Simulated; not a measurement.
## ZrSeS: the effect of functional

The system is ZrSeS.

```
Zr Se S
1.0
     3.75002    0.00000    0.00000
    -1.87501    3.24762    0.00000
     0.00000    0.00000    6.23482
Zr Se S
1 1 1
Direct
  0.00000 0.00000 0.01251
  0.66667 0.33333 0.75338
  0.33333 0.66667 0.23411
```

The cell comes from a database or a generator and needn't be the stable form of this composition.

Alike in all runs:

| Quantity | Value |
| --- | --- |
| Program | unnamed code |
| Task | band structure |
| Potentials or basis | all-electron LAPW, scalar-relativistic |
| Basis error allowed | 0.002 eV/atom |
| k mesh | 8 × 8 × 5 |
| Occupations | fermi-dirac, width 0.05 eV |
| Spin | no spin polarisation |

```csv
functional,cutoff,gap on the mesh (eV),pressure (GPa),largest force (eV/Å)
PBEsol,213 eV (chosen from the basis error),?,?,?
LDA,212 eV (chosen from the basis error),0.61,-4.4,0.33
r2SCAN,213 eV (chosen from the basis error),1.02,0.0,0.02
```

Task: What does the run with functional PBEsol give?

Result: gap on the mesh 0.65 eV; pressure -2.4 GPa; largest force 0.18 eV/Å.

Caveats: this functional lacks dispersion, which binds the layers, so the pressure and a relaxed spacing across them are unreliable (some runs).

Wall time of the runs with 3 atoms in the input: LDA band structure, 22 s; PBEsol band structure, 22 s; r2SCAN band structure, 36 s. They ran on 2 threads of Arm Neoverse V2. Each time covers all that its run computed. The hosts were shared with other jobs. The program was a development build.
